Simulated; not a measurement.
BAs (F-43m), a vibration from a frozen displacement

The calculation used DFT PBE, scalar-relativistic, plane waves, PAW. Settings: plane waves to 420 eV, k-mesh 6×6×6 (Γ-centred), Gaussian smearing 0.05 eV. No spin polarisation. Energies are free energies at this smearing, counted from the undisturbed cell; pressure is positive in compression.

The undisturbed cell (as given, not relaxed at this level; it stands at 2.8 GPa):

```yaml
crystal:
  lattice:
    - [4.77700, 0.00000, 0.00000]
    - [0.00000, -4.77700, 0.00000]
    - [0.00000, 0.00000, -4.77700]
  atoms:
    - { symbol: B, position: [0.00000, 0.50000, 0.50000] }
    - { symbol: B, position: [0.50000, 0.00000, 0.50000] }
    - { symbol: B, position: [0.50000, 0.50000, 0.00000] }
    - { symbol: B, position: [0.00000, 0.00000, 0.00000] }
    - { symbol: As, position: [0.75000, 0.75000, 0.75000] }
    - { symbol: As, position: [0.25000, 0.25000, 0.75000] }
    - { symbol: As, position: [0.25000, 0.75000, 0.25000] }
    - { symbol: As, position: [0.75000, 0.25000, 0.25000] }
```

Atom 1 (B) is moved by x along the Cartesian unit vector (1.000, 0.000, 0.000); the cell and all other atoms stay fixed. The cell's volume is 109.01 Å³; the moved atoms weigh 10.810 u together and the others 332.116 u. Some rows repeat others by symmetry and weren't run.

```
  x (Å)  ΔE (meV/cell) total force on the moved atoms along the move (eV/Å) pressure (GPa)
-0.2000         330.13                                                3.2556          3.5780
-0.1800         268.10                                                2.9458          3.4270
-0.1600         212.33                                                2.6309          3.2909
-0.1400         162.90                                                2.3116          3.1703
-0.1200         119.89                                                1.9884          3.0652
-0.1000          83.38                                                1.6620          2.9759
-0.0800          53.43                                                1.3329          2.9025
-0.0600          30.08                                                1.0015          2.8454
-0.0400          13.38                                                0.6686          2.8044
 0.0000           0.00                                                0.0000          2.7716
 0.0400          13.38                                               -0.6686          2.8044
 0.0600          30.08                                               -1.0015          2.8454
 0.0800          53.43                                               -1.3329          2.9025
 0.1000          83.38                                               -1.6620          2.9759
 0.1200         119.89                                               -1.9884          3.0652
 0.1400         162.90                                               -2.3116          3.1703
 0.1600         212.33                                               -2.6309          3.2909
 0.1800         268.10                                               -2.9458          3.4270
 0.2000         330.13                                               -3.2556          3.5780
```

Problem. What frequency belongs to this motion?

Solution. The force constant is k = −dF/dx = 16.715 eV/Å², from the parabola through x = -0.0400, 0 and 0.0400. In every cell the moved atoms swing against the rest, so the mass is μ = m₁m₂/(m₁ + m₂) = 10.469 u, and ν̃ = 521.5 cm⁻¹ × √(|k|/μ) = 659 cm⁻¹, at this cell's pressure of 2.8 GPa. The pattern needn't be a normal mode: ν̃² is then a weighted mean of the squared nonzero frequencies at the zone centre of this cell, taken without macroscopic field, so it lies between the lowest and the highest of them.

Problem. How far does the harmonic law reach?

Solution. At x = -0.200 Å, kx²/2 = 334.30 meV against the computed 330.13 meV (-1.2 %): the well is still close to harmonic there.

Problem. The pressure changes with x². What does that say about the frequency under compression?

Solution. With E = k(V)x²/2, k ∝ V^(−2γ) and x scaling with the cell as V^(1/3), P − P0 = −∂E/∂V = (2γ − 2/3) ΔE/V. At x = 0.0600 Å, V(P − P0) = 109.01 × 0.07373 / 160.2 eV = 50.17 meV and ΔE = 30.08 meV, so γ = 1/3 + V(P − P0)/(2ΔE) = 1.17. This is the Grüneisen parameter of the motion under uniform scaling of the cell: shrinking the cell evenly by 1 % in volume raises the frequency by about 1.17 %.

Cost: 10 runs of about 7.2 core-minutes in all, on AMD EPYC (Zen 3) (shared hosts).

The stiff, nearly harmonic well reflects strong, directional sp³ bonds between B and As, and the high frequency of 659 cm⁻¹ owes as much to the light boron atom as to the force constant. Because only one B atom of the conventional cell moves, the pattern mixes the zone-centre optical mode of the primitive crystal with folded zone-boundary modes. The value therefore probably lies somewhat below the Raman frequency and shouldn't be equated with it. The missing macroscopic field should matter little, since B and As are close in electronegativity and the bond is only weakly polar.

The positive Grüneisen parameter of 1.17 fits the usual stiffening of covalent bonds as they shorten. The evenness of the well, however, is imposed by the tetrahedral site: along a cube axis the cubic term vanishes, while along a bond it is allowed. The small deviation from the parabola thus measures mainly quartic softening and doesn't show that three-phonon coupling, which matters for heat transport, is weak.
